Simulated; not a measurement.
Input and command of a calculation (plane waves; scalar-relativistic PAW potentials unless the input names others):

```yaml
crystal:
  lattice:
    - [0.0, 3.47511321, 3.47511321]
    - [3.47511321, 0.0, 3.47511321]
    - [3.47511321, 3.47511321, 0.0]
  atoms:
    - { symbol: Sr, position: [0.0, 0.0, 0.0] }
    - { symbol: Cl, position: [0.25, 0.25, 0.25] }
    - { symbol: Cl, position: [0.75, 0.75, 0.75] }
basis:
  ecutwfc: 420
kpoints:
  mp_grid: { grid: [6, 6, 6] }
hamiltonian:
  xc: pbe
scf:
  occupations: { method: gaussian, width: 0.02 }
  max_iter: 60
output:
  forces: true
  eigenvalues: true
  stress: true
total_charge: -4
```

```bash
dft run input.yaml --threads 1 --pin off --max-ram 1331MiB --backend cpu --events-out ev --progress --plain --runs-dir out
```

Abridged log:
```
Pseudopotentials: kind: paw
Pseudopotential: Sr, paw, valence charge 10, recommended cutoff 420 eV (normal)
Pseudopotential: Cl, paw, valence charge 7, recommended cutoff 420 eV (normal)
Functional definition: PBE
Crystal: 3 atoms, lattice volume = 83.934 Å³
Basis set: ecut = 420 eV, 1639 PW (Γ), exchange–correlation on 72×72×72 points (8 copies of the dense FFT grid, shifted against one another)
Bands: 18, of which v1, the nominal top of the filled ones, is band 14 counted from 1 (13 counted from 0)
Symmetry: 48 space group operations
Space group: Fm-3m (ITA 225), of the structure as read, at distance tolerance 4.4e-5 Å
k-points: 16 of 216
Initial density: superposition of atomic densities (neutral atoms scaled as one to the charged cell's electrons: chi_scale 0, normalization atom), corrected by the library's trained network
Initial wavefunctions: pseudopotential atomic-orbital guess
Functional: x = pbe(κ = 0.804, μ = 0.21951497), c = pbe(β = 0.06672455)
SCF iter   1: F=—  HF=-5687.163019 eV  |F-HF|=—  |Δ(HF+E_count)|=         —  Δρ=1.57e-1  dr2=3.50e1  ethr=1.77e-3  ⟨swp⟩=6.6  Hψ=1770  notcnv=0
SCF iter   2: F=—  HF=-5677.624608 eV  |F-HF|=—  |Δ(HF+E_count)|=    9.54e0  Δρ=1.11e-1  dr2=9.58e0  ethr=1.77e-3  ⟨swp⟩=5.4  Hψ=1257  notcnv=0  defer=4
SCF iter   3: F=—  HF=-5674.789137 eV  |F-HF|=—  |Δ(HF+E_count)|=    2.84e0  Δρ=1.74e-2  dr2=6.86e-1  ethr=1.77e-3  ⟨swp⟩=4.1  Hψ=983  notcnv=0  defer=4
SCF iter   4: F=—  HF=-5674.911830 eV  |F-HF|=—  |Δ(HF+E_count)|=   1.23e-1  Δρ=7.71e-3  dr2=1.21e-1  ethr=1.77e-3  ⟨swp⟩=3.1  Hψ=606  notcnv=0  defer=4
SCF iter   5: F=—  HF=-5674.906088 eV  |F-HF|=—  |Δ(HF+E_count)|=   5.74e-3  Δρ=3.93e-3  dr2=2.15e-2  ethr=4.31e-4  ⟨swp⟩=2.8  Hψ=414  notcnv=0  defer=4
SCF iter   6: F=—  HF=-5674.908329 eV  |F-HF|=—  |Δ(HF+E_count)|=   2.24e-3  Δρ=2.23e-3  dr2=1.04e-2  ethr=7.67e-5  ⟨swp⟩=2.0  Hψ=340  notcnv=0  defer=4
SCF iter   7: F=—  HF=-5674.906260 eV  |F-HF|=—  |Δ(HF+E_count)|=   2.07e-3  Δρ=7.33e-4  dr2=6.56e-4  ethr=3.73e-5  ⟨swp⟩=3.4  Hψ=550  notcnv=0  defer=4
SCF iter   8: F=—  HF=-5674.906314 eV  |F-HF|=—  |Δ(HF+E_count)|=   5.42e-5  Δρ=1.21e-4  dr2=1.54e-5  ethr=2.34e-6  ⟨swp⟩=3.0  Hψ=519  notcnv=0  defer=4
SCF iter   9: F=—  HF=-5674.906320 eV  |F-HF|=—  |Δ(HF+E_count)|=   5.71e-6  Δρ=2.35e-5  dr2=1.06e-6  ethr=5.52e-8  ⟨swp⟩=2.0  Hψ=419  notcnv=0  defer=4
SCF iter  10: F=-5674.906320 eV  HF=-5674.906320 eV  |F-HF|=2.66e-8  |Δ(HF+E_count)|=   3.01e-8  Δρ=4.00e-6  dr2=3.72e-8  ethr=3.57e-10  ⟨swp⟩=7.4  Hψ=1936  notcnv=0
SCF 1 converged in 10 iterations: F = -5674.906320 eV  dr2 = 3.72e-8
SCF converged after 10 iterations
Free energy (F): -5674.906320 eV
Harris-Foulkes:  -5674.906320 eV  (|F-HF|=2.66e-8)
Internal energy: -5674.904889 eV  (E = F + TS)
E sigma→0 (E₀):  -5674.905604 eV
Entropy (-TS):   -0.001431 eV (-0.477 meV/atom)
Fermi energy:    9.342731 eV
--- Forces (eV/Å), atoms counted from 1 ---
  atom   1  Sr     0.00000000     0.00000000     0.00000000
  atom   2  Cl     0.00000000     0.00000000     0.00000000
  atom   3  Cl     0.00000000     0.00000000     0.00000000
--- Stress (GPa, compression-positive) ---
       -8.059475       0.000000       0.000000
        0.000000      -8.059475       0.000000
        0.000000       0.000000      -8.059475
  P = ⅓ Tr σ = -8.0595 GPa (-80.595 kbar)
```

Problem. Find the fault.

Solution. The fault is a net charge on a solid that should be neutral, 4 electrons a cell too many, offset by a uniform background, so that energy and pressure hang on that convention (total_charge: not typed → -4, the first being the value of the sound run). Setting it back cures it. The run converged all the same, with a total energy on another zero, pressure -8.06 GPa (with the neutralising background of the charged cell), largest force 0.000 eV/Å, no gap on the mesh, so convergence alone doesn't show that an input is right. A reference run from the same start on usual settings converged with pressure 1.43 GPa, largest force 0.000 eV/Å, gap on the mesh 5.39 eV.

Time and hardware: of two timed runs behind this (inputs of 3 atoms), the shorter needed 8.1 s of wall time and the longer 10 s, on one thread (processor not recorded). For example: PBE single point, 8.1 s. The program was a development build.
